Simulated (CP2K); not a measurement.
# HfTe2 (P-3m1) in CP2K: settings compared

One crystal, HfTe2, is run at these levels: PBE, LDA, PBEsol, r2SCAN, TB-mBJ; tasks: band structure.

All numbers are computed with CP2K 2026.2; they aren't measurements. Logs are shortened: lines on timing, memory, paths and dates and some standing lists are left out, and cuts for length are marked.

## Step 1: The crystal as given

It takes space group P-3m1 (No. 164, trigonal). Conventional cell: a = 3.992 Å, b = 3.992 Å, c = 7.032 Å, α = 90.00°, β = 90.00°, γ = 120.00°. Hf (site symmetry -3m) is surrounded by 6 Te at 2.89 Å. Around Te (site symmetry 3m) lie 3 Hf at 2.89 Å.

The cell is a database's computed one.

## Step 2: Band structure, PBE

File hfte2_bands.inp:

```
&GLOBAL
  PROJECT hfte2_bands
  RUN_TYPE ENERGY_FORCE
  PRINT_LEVEL LOW
&END GLOBAL
&FORCE_EVAL
  METHOD QS
  STRESS_TENSOR ANALYTICAL
  &DFT
    BASIS_SET_FILE_NAME BASIS_MOLOPT_UZH
    POTENTIAL_FILE_NAME POTENTIAL_UZH
    &MGRID
      CUTOFF 450
      REL_CUTOFF 60
      NGRIDS 4
    &END MGRID
    &QS
      METHOD GPW
      EPS_DEFAULT 1.0E-9
    &END QS
    &KPOINTS
      SCHEME MONKHORST-PACK 8 8 4
      GAMMA_CENTERED T
      SYMMETRY T
      SYMMETRY_BACKEND SPGLIB
    &END KPOINTS
    &SCF
      SCF_GUESS ATOMIC
      EPS_SCF 1.0E-6
      MAX_SCF 100
      ADDED_MOS 15
      CHOLESKY OFF
      EPS_EIGVAL 1.0E-7
      &DIAGONALIZATION ON
        ALGORITHM STANDARD
      &END DIAGONALIZATION
      &MIXING ON
        METHOD BROYDEN_MIXING
        ALPHA 0.4
        BETA 1.5
        NBUFFER 8
      &END MIXING
      &SMEAR ON
        METHOD FERMI_DIRAC
        ELECTRONIC_TEMPERATURE [K] 300.557
      &END SMEAR
    &END SCF
    &XC
      &XC_FUNCTIONAL PBE
      &END XC_FUNCTIONAL
    &END XC
    &PRINT
      &KPOINTS ON
      &END KPOINTS
      &MULLIKEN ON
      &END MULLIKEN
      &MO ON
        ENERGIES T
        OCCUPATION_NUMBERS T
        &EACH
          QS_SCF 0
        &END EACH
        ADD_LAST NUMERIC
      &END MO
      &BAND_STRUCTURE
        FILE_NAME bands.bs
        ADDED_MOS 2
        &KPOINT_SET
          UNITS B_VECTOR
          NPOINTS 6
          SPECIAL_POINT GAMMA 0.00000000 0.00000000 0.00000000
          SPECIAL_POINT M 0.50000000 0.00000000 0.00000000
          SPECIAL_POINT K 0.33333333 0.33333333 0.00000000
          SPECIAL_POINT GAMMA 0.00000000 0.00000000 0.00000000
          SPECIAL_POINT A 0.00000000 0.00000000 0.50000000
          SPECIAL_POINT L 0.50000000 0.00000000 0.50000000
          SPECIAL_POINT H 0.33333333 0.33333333 0.50000000
          SPECIAL_POINT A 0.00000000 0.00000000 0.50000000
        &END KPOINT_SET
        &KPOINT_SET
          UNITS B_VECTOR
          NPOINTS 6
          SPECIAL_POINT L 0.50000000 0.00000000 0.50000000
          SPECIAL_POINT M 0.50000000 0.00000000 0.00000000
        &END KPOINT_SET
        &KPOINT_SET
          UNITS B_VECTOR
          NPOINTS 6
          SPECIAL_POINT K 0.33333333 0.33333333 0.00000000
          SPECIAL_POINT H 0.33333333 0.33333333 0.50000000
        &END KPOINT_SET
      &END BAND_STRUCTURE
    &END PRINT
  &END DFT
  &SUBSYS
    &CELL
      ABC 3.9924001523 3.9924001524 7.0323627100
      ALPHA_BETA_GAMMA 90.0000000000 90.0000000000 120.0000000004
      PERIODIC XYZ
    &END CELL
    &COORD
      Hf  0.0000000000 0.0000000000 0.0000000000
      Te  1.9962000763 1.1525066512 5.2932548408
      Te  -0.0000000002 2.3050133028 1.7391078692
    &END COORD
    &KIND Hf
      BASIS_SET TZVP-MOLOPT-PBE-GTH-q12
      POTENTIAL GTH-PBE-q12
    &END KIND
    &KIND Te
      BASIS_SET TZVP-MOLOPT-PBE-GTH-q6
      POTENTIAL GTH-PBE-q6
    &END KIND
    &PRINT
      &ATOMIC_COORDINATES ON
      &END ATOMIC_COORDINATES
      &CELL ON
      &END CELL
    &END PRINT
  &END SUBSYS
  &PRINT
    &FORCES ON
    &END FORCES
    &STRESS_TENSOR ON
    &END STRESS_TENSOR
  &END PRINT
&END FORCE_EVAL
```

Potentials or basis: POTENTIAL_UZH Hf GTH-PBE-q12, Te GTH-PBE-q6; TZVP-MOLOPT-PBE-GTH basis.

Started as:

```bash
$ OMP_NUM_THREADS=2 cp2k.psmp -i hfte2_bands.inp -o hfte2_bands.out
```

hfte2_bands.out:

```text

 CP2K| version string:                                       CP2K version 2026.2
 CP2K| Input file name                                           hfte2_bands.inp

 GLOBAL| Force Environment number                                              1
 GLOBAL| Basis set file name                                    BASIS_MOLOPT_UZH
 GLOBAL| Potential file name                                       POTENTIAL_UZH
 GLOBAL| MM Potential file name                                     MM_POTENTIAL
 GLOBAL| Coordinate file name                                      __STD_INPUT__
 GLOBAL| Method name                                                        CP2K
 GLOBAL| Project name                                                hfte2_bands
 GLOBAL| Run type                                                   ENERGY_FORCE
 GLOBAL| FFT library                                                       FFTW3
[... 5 lines left out ...]
 GLOBAL| Global print level                                                  LOW
 GLOBAL| Total number of message passing processes                             1
 GLOBAL| Number of threads for this process                                    2
 GLOBAL| CPU model name                                                  UNKNOWN

 CELL| Volume [angstrom^3]:                                            97.073351
 CELL| Vector a [angstrom]:       3.992     0.000     0.000   |a| =     3.992400
 CELL| Vector b [angstrom]:      -1.996     3.458     0.000   |b| =     3.992400
 CELL| Vector c [angstrom]:       0.000     0.000     7.032   |c| =     7.032363
 CELL| Angle (b,c), alpha [degree]:                                    90.000000
 CELL| Angle (a,c), beta  [degree]:                                    90.000000
 CELL| Angle (a,b), gamma [degree]:                                   120.000000
 CELL| Numerically orthorhombic:                                              NO
 CELL| Periodicity                                                           XYZ

 CELL_REF| Volume [angstrom^3]:                                        97.073351
 CELL_REF| Vector a [angstrom     3.992     0.000     0.000   |a| =     3.992400
 CELL_REF| Vector b [angstrom    -1.996     3.458     0.000   |b| =     3.992400
 CELL_REF| Vector c [angstrom     0.000     0.000     7.032   |c| =     7.032363
 CELL_REF| Angle (b,c), alpha [degree]:                                90.000000
 CELL_REF| Angle (a,c), beta  [degree]:                                90.000000
 CELL_REF| Angle (a,b), gamma [degree]:                               120.000000
 CELL_REF| Numerically orthorhombic:                                          NO
 CELL_REF| Periodicity                                                       XYZ
[... 10 lines left out ...]

  Total number of            - Atomic kinds:                                   2
                             - Atoms:                                          3
                             - Shell sets:                                     3
                             - Shells:                                        25
                             - Primitive Cartesian functions:                 13
                             - Cartesian basis functions:                     77
                             - Spherical basis functions:                     69

  Maximum angular momentum of- Orbital basis functions:                        3
                             - Local part of the GTH pseudopotential:          2
                             - Non-local part of the GTH pseudopotential:      4

 MODULE QUICKSTEP: ATOMIC COORDINATES IN ANGSTROM

   Atom Kind Element         X             Y             Z       Z(eff)     Mass
      1    1 Hf   72      0.000000      0.000000      0.000000  12.0000 178.4900
      2    2 Te   52      1.996200      1.152507      5.293255   6.0000 127.6000
      3    2 Te   52     -0.000000      2.305013      1.739108   6.0000 127.6000

 SCF PARAMETERS         Density guess:                                    ATOMIC
                        --------------------------------------------------------
                        max_scf:                                             100
                        max_scf_history:                                       0
                        max_diis:                                              4
[... 5 lines left out ...]
                        --------------------------------------------------------
                        level_shift [a.u.]:                             0.000000
                        added MOs                                        15    0
                        --------------------------------------------------------
                        Mixing method:                            BROYDEN_MIXING
                                                charge density mixing in g-space
                        --------------------------------------------------------
[... 57 lines left out ...]
 Extrapolation method: initial_guess

 Number of electrons:                                                         24
 Number of occupied orbitals:                                                 12
 Number of molecular orbitals:                                                27

 Number of orbital functions:                                                 69
 Number of independent orbital functions:                                     69

 SCF WAVEFUNCTION OPTIMIZATION

  Step     Update method      Time    Convergence         Total energy    Change
  ------------------------------------------------------------------------------
     1 NoMix/Diag. 0.40E+00    0.9     1.81738737       -65.9244200468 -6.59E+01
     2 Broy./Diag. 0.40E+00    0.8     0.04456783       -66.0421928833 -1.18E-01
     3 Broy./Diag. 0.40E+00    0.8     0.10812405       -65.8482405642  1.94E-01
     4 Broy./Diag. 0.40E+00    0.8     0.03272597       -65.7041273959  1.44E-01
     5 Broy./Diag. 0.40E+00    0.8     0.01593703       -65.7297405200 -2.56E-02
     6 Broy./Diag. 0.40E+00    0.8     0.00491612       -65.6967931745  3.29E-02
     7 Broy./Diag. 0.40E+00    0.8     0.00364486       -65.7028849515 -6.09E-03
     8 Broy./Diag. 0.40E+00    0.8     0.00058599       -65.7056013204 -2.72E-03
     9 Broy./Diag. 0.40E+00    0.8     0.00053463       -65.7093270988 -3.73E-03
    10 Broy./Diag. 0.40E+00    0.8     0.00016854       -65.7114751806 -2.15E-03
    11 Broy./Diag. 0.40E+00    0.8     0.00008317       -65.7120850195 -6.10E-04
    12 Broy./Diag. 0.40E+00    0.8     0.00010339       -65.7118447525  2.40E-04
    13 Broy./Diag. 0.40E+00    0.8     0.00000548       -65.7117633920  8.14E-05
    14 Broy./Diag. 0.40E+00    0.8     0.00002586       -65.7116941363  6.93E-05
    15 Broy./Diag. 0.40E+00    0.8     0.00000245       -65.7116741618  2.00E-05
    16 Broy./Diag. 0.40E+00    0.8     0.00000149       -65.7116752328 -1.07E-06
    17 Broy./Diag. 0.40E+00    0.8     0.00000071       -65.7116743697  8.63E-07

  *** SCF run converged in    17 steps ***

  Electronic density on regular grids:        -23.9999999864        0.0000000136
  Core density on regular grids:               23.9999999559       -0.0000000441
  Total charge density on r-space grids:       -0.0000000305
  Total charge density g-space grids:          -0.0000000305

  Overlap energy of the core charge distribution:               0.00000000087481
  Self energy of the core charge distribution:               -107.72663885403172
  Core Hamiltonian energy:                                     22.37460723478586
  Hartree energy:                                              29.32977251009120
  Exchange-correlation energy:                                 -9.68932714803738
  Electronic entropic energy:                                  -0.00008811336952
  Fermi energy:                                                 0.18929060849245

  Total energy:                                               -65.71167436971223
  Total energy (extrapolated to T->0):                        -65.71163031302747

 MO| EIGENVALUES AND OCCUPATION NUMBERS FOR K POINT 1
 MO|
 MO|  Index      Eigenvalue [a.u.]        Eigenvalue [eV]             Occupation
 MO|      1              -2.100575             -57.159551               2.000000
 MO|      2              -0.979203             -26.645469               2.000000
 MO|      3              -0.978585             -26.628649               2.000000
 MO|      4              -0.976816             -26.580513               2.000000
 MO|      5              -0.200689              -5.461025               2.000000
 MO|      6              -0.198198              -5.393241               2.000000
[... 461 lines left out ...]
 MO|     26               0.647280              17.613379               0.000000
 MO|     27               0.691773              18.824104               0.000000
 MO| Sum:                                                              24.000000
 MO| E(Fermi):            0.189291 a.u.          5.150859 eV
 MO| Band gap:            0.067025 a.u.          1.823837 eV

 [... the levels of further k-points ...]

 !-----------------------------------------------------------------------------!
                     Mulliken Population Analysis

 #  Atom  Element  Kind  Atomic population                           Net charge
       1     Hf       1         11.999644                              0.000356
       2     Te       2          6.000189                             -0.000189
       3     Te       2          6.000167                             -0.000167
 # Total charge                             24.000000                 -0.000000

 !-----------------------------------------------------------------------------!

 KPOINTS| Band Structure Calculation
 KPOINTS| Number of k-point sets                                               3
 KPOINTS| Number of added MOs/bands                                            2
 KPOINTS| Number of k-points in set    1                                      43
 KPOINTS| In units of b-vector [2pi/Bohr]
 KPOINTS| Special point     1       GAMMA     0.000000     0.000000     0.000000
 KPOINTS| Special point     2           M     0.500000     0.000000     0.000000
 KPOINTS| Special point     3           K     0.333333     0.333333     0.000000
 KPOINTS| Special point     4       GAMMA     0.000000     0.000000     0.000000
 KPOINTS| Special point     5           A     0.000000     0.000000     0.500000
 KPOINTS| Special point     6           L     0.500000     0.000000     0.500000
 KPOINTS| Special point     7           H     0.333333     0.333333     0.500000
 KPOINTS| Special point     8           A     0.000000     0.000000     0.500000
 KPOINTS| Number of k-points in set    2                                       7
 KPOINTS| In units of b-vector [2pi/Bohr]
 KPOINTS| Special point     1           L     0.500000     0.000000     0.500000
 KPOINTS| Special point     2           M     0.500000     0.000000     0.000000
 KPOINTS| Number of k-points in set    3                                       7
 KPOINTS| In units of b-vector [2pi/Bohr]
 KPOINTS| Special point     1           K     0.333333     0.333333     0.000000
 KPOINTS| Special point     2           H     0.333333     0.333333     0.500000

 ENERGY| Total FORCE_EVAL ( QS ) energy [hartree]            -65.711676168034998

 FORCES| Atomic forces [hartree/bohr]
 FORCES|   Atom     x               y               z               |f|
 FORCES|      1  3.37385411E-09 -1.10925893E-08  1.26738335E-07   1.27267568E-07
 FORCES|      2 -2.65053397E-09  4.46971661E-08 -4.75000551E-03   4.75000551E-03
 FORCES|      3 -7.38734047E-10 -3.36007010E-08  4.74987510E-03   4.74987510E-03
 FORCES| Sum    -1.54138990E-11  3.87588998E-12 -3.66438995E-09
 FORCES| Total atomic force                                       3.66442442E-09

 STRESS| Analytical stress tensor [bar]
 STRESS|                        x                   y                   z
 STRESS|      x        4.47025828250E+03   6.45674879963E-02   1.96061932105E-03
 STRESS|      y        6.45674879963E-02   4.46981055603E+03   7.67439494865E-02
 STRESS|      z        1.96061932105E-03   7.67439494865E-02   1.52042496835E+04
 STRESS| 1/3 Trace                                             8.04810617401E+03
 STRESS| Determinant                                           3.03799270140E+11

 STRESS| Eigenvectors and eigenvalues of the analytical stress tensor [bar]
 STRESS|                        1                   2                   3
 STRESS| Eigenvalues   4.46980143008E+03   4.47026740790E+03   1.52042496840E+04
 STRESS|      x          -0.139940622576      0.990159897266      0.000000182698
 STRESS|      y           0.990159897240      0.139940622572      0.000007149322
 STRESS|      z          -0.000007053405     -0.000001181381      0.999999999974
```

It took 16 s on 2 threads of Arm Neoverse V1, shared host; peak memory 0.37 GiB.

What came out:

- Free energy: -1788.1056 eV
- Pressure: 0.8 GPa
- Largest force: 0.244 eV/Å
- Band gap on the k mesh: none (metal or under the smearing width)

Forces in eV/Å, atoms in the order of the input:
```
Hf   0.000  0.000  0.000
Te   0.000  0.000 -0.244
Te   0.000  0.000  0.244
```

Levels at the corners of the path, in eV from the Fermi level:
| point | band 10 | band 11 | band 12 | band 13 | band 14 | band 15 |
| --- | --- | --- | --- | --- | --- | --- |
| Γ | -0.32 | 0.20 | 0.20 | 0.87 | 0.87 | 0.87 |
| M | -2.41 | -2.27 | -1.36 | 0.08 | 2.35 | 2.38 |
| K | -2.42 | -2.42 | -2.38 | 1.42 | 2.31 | 2.31 |
| Γ | -0.32 | 0.20 | 0.20 | 0.87 | 0.87 | 0.87 |
| A | -2.23 | 0.08 | 0.08 | 0.85 | 0.85 | 1.33 |
| L | -2.40 | -1.42 | -1.14 | -0.10 | 2.35 | 2.40 |
| H | -2.80 | -2.08 | -2.08 | 1.51 | 1.84 | 1.84 |
| A | -2.23 | 0.08 | 0.08 | 0.85 | 0.85 | 1.33 |
| L | -2.40 | -1.42 | -1.14 | -0.10 | 2.35 | 2.40 |
| M | -2.41 | -2.27 | -1.36 | 0.08 | 2.35 | 2.38 |
| K | -2.42 | -2.42 | -2.38 | 1.42 | 2.31 | 2.31 |
| H | -2.80 | -2.08 | -2.08 | 1.51 | 1.84 | 1.84 |

Caveat: Mulliken charges move with the basis; spin-orbit coupling is left out, which moves the levels of the heavy elements; this functional lacks dispersion, which binds the layers, so the pressure and a relaxed spacing across them are unreliable; the basis of atomic orbitals isn't converged, which shifts pressures, moduli and gaps.

## Step 3: Band structure, PBE

Edit hfte2_bands.inp of step 2 so:

```diff
@@ -14,3 +14,3 @@
       REL_CUTOFF 60
-      NGRIDS 4
+      NGRIDS 5
     &END MGRID
@@ -44,3 +44,3 @@
         METHOD FERMI_DIRAC
-        ELECTRONIC_TEMPERATURE [K] 300.557
+        ELECTRONIC_TEMPERATURE [K] 116.045
       &END SMEAR
@@ -48,3 +48,7 @@
     &XC
-      &XC_FUNCTIONAL PBE
+      &XC_FUNCTIONAL
+        &GGA_X_PBE
+        &END GGA_X_PBE
+        &GGA_C_PBE
+        &END GGA_C_PBE
       &END XC_FUNCTIONAL
@@ -64,5 +68,10 @@
       &END MO
+      &LOWDIN ON
+      &END LOWDIN
+      &HIRSHFELD ON
+        SHAPE_FUNCTION DENSITY
+      &END HIRSHFELD
       &BAND_STRUCTURE
         FILE_NAME bands.bs
-        ADDED_MOS 2
+        ADDED_MOS 6
         &KPOINT_SET
@@ -96,4 +105,5 @@
     &CELL
-      ABC 3.9924001523 3.9924001524 7.0323627100
-      ALPHA_BETA_GAMMA 90.0000000000 90.0000000000 120.0000000004
+      A 3.9924001523 0.0000000000 0.0000000000
+      B -1.9962000762 3.4575199540 0.0000000000
+      C 0.0000000000 0.0000000000 7.0323627100
       PERIODIC XYZ
@@ -101,5 +111,6 @@
     &COORD
+      SCALED
       Hf  0.0000000000 0.0000000000 0.0000000000
-      Te  1.9962000763 1.1525066512 5.2932548408
-      Te  -0.0000000002 2.3050133028 1.7391078692
+      Te  0.6666666667 0.3333333333 0.7526993500
+      Te  0.3333333333 0.6666666667 0.2473006500
     &END COORD
@@ -118,2 +129,4 @@
       &END CELL
+      &SYMMETRY ON
+      &END SYMMETRY
     &END PRINT
```

Potentials or basis: POTENTIAL_UZH Hf GTH-PBE-q12, Te GTH-PBE-q6; TZVP-MOLOPT-PBE-GTH basis.

Started as:

```bash
$ OMP_NUM_THREADS=2 cp2k.psmp -i hfte2_bands.inp -o hfte2_bands.out
```

It took 16 s on 2 threads of Arm Neoverse V1, shared host; peak memory 0.37 GiB.

Results (log left out):

```yaml
Free_energy: -1788.1041 eV
Pressure: 0.8 GPa
Largest_force: 0.245 eV/Å
Band_gap_on_the_k_mesh: none (metal or under the smearing width)
Hirshfeld_charges: Hf +0.21; Te -0.11 e
```

Forces on the atoms (eV/Å):
```
Hf   0.000  0.000  0.000
Te   0.000  0.000 -0.245
Te   0.000  0.000  0.245
```

Stress tensor (GPa, compression positive):
```
0.44 0.00 0.00
0.00 0.44 0.00
0.00 0.00 1.53
```

Levels at the corners of the path, in eV from the Fermi level:
```tsv
point	band 9	band 10	band 11	band 12	band 13	band 14	band 15	band 16
Γ	-2.28	-0.34	0.18	0.18	0.85	0.85	0.85	3.95
M	-2.70	-2.43	-2.29	-1.37	0.07	2.33	2.37	3.43
K	-3.71	-2.44	-2.44	-2.39	1.40	2.30	2.30	3.46
Γ	-2.28	-0.34	0.18	0.18	0.85	0.85	0.85	3.95
A	-2.25	-2.25	0.06	0.06	0.84	0.84	1.31	4.28
L	-2.66	-2.42	-1.44	-1.15	-0.12	2.33	2.38	3.74
H	-3.88	-2.82	-2.10	-2.10	1.49	1.82	1.82	4.20
A	-2.25	-2.25	0.06	0.06	0.84	0.84	1.31	4.28
L	-2.66	-2.42	-1.44	-1.15	-0.12	2.33	2.38	3.74
M	-2.70	-2.43	-2.29	-1.37	0.07	2.33	2.37	3.43
K	-3.71	-2.44	-2.44	-2.39	1.40	2.30	2.30	3.46
H	-3.88	-2.82	-2.10	-2.10	1.49	1.82	1.82	4.20
```

Caveat: Mulliken charges move with the basis; spin-orbit coupling is left out, which moves the levels of the heavy elements; this functional lacks dispersion, which binds the layers, so the pressure and a relaxed spacing across them are unreliable; the basis of atomic orbitals isn't converged, which shifts pressures, moduli and gaps.

[end of part 1 of 3]
